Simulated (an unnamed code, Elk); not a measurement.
## AlN: near-edge spectrum at the N K edge

```xyz
2
Lattice="0.0000 1.9780 1.9780 1.9780 0.0000 1.9780 1.9780 1.9780 0.0000" Properties=species:S:1:pos:R:3 pbc="T T T"
Al    0.0000    0.0000    0.0000
N     1.9780    1.9780    1.9780
```

Atoms are numbered in the order listed.

The cell comes from COD entry 1523095, which wasn't checked; take it as a given geometry.

Theory: DFT, PBE, all-electron APW+lo, Dirac cores, scalar-relativistic bands in Elk 11.2.3 with local patches.

Numerical set-up: a Γ-centred 10×10×10 k mesh, Fermi–Dirac smearing of 0.272 eV, R·Kmax = 8 on the mean sphere radius, lmax = 10, no spin polarisation; Elk's stock basis has no local orbital for empty d or f shells, so empty levels can lie too high; the unnamed code's LAPW agrees with Elk's plain run of this crystal within 0.15 eV in the gap (where the two part, Elk's levels and gaps are left out).

The N 1s shell is put among the bands by a local orbital, and Im ε is summed over dipole transitions between independent particles: no core hole and no many-body shifts, Lorentzian width 0.27 eV, then smoothed by a Gaussian of σ = 0.45 eV. The mean is that of the xx, yy and zz components. Energies count from the threshold (the core level to the lowest empty state), 380 eV on the Kohn–Sham scale; measured edges lie higher. Heights depend on the basis. Peak positions grow less certain, by 1 to 2 eV, past some 12 eV over an onset, and fine ripples come from the finite k mesh.

Intensity scaled to 100 at the maximum of the mean:

```
E − threshold (eV)  mean
              -1.4     1
              -0.6     2
               0.2     3
               1.0     7
               1.8    15
               2.5    28
               3.3    41
               4.1    44
               4.9    59
               5.7    64
               6.5    73
               7.3    96
               8.1    97
               8.9    81
               9.7    53
              10.5    35
              11.3    34
              12.1    39
              12.9    46
              13.7    34
              14.5    21
              15.2    19
              16.0    20
              16.8    21
              17.6    16
```

Problem. List the distinct peaks of the mean spectrum (prominence of 5 units or more within this range), on the full energy grid.

Solution. 7.8 eV (100), 12.9 eV (46).

Wall-clock times with 2 atoms in the input: unnamed code, 7.7 s, on one thread of Arm Neoverse V2 (where recorded). The times give a sense of scale. Some hosts were shared, so the times are rough. The unnamed code was a development build.
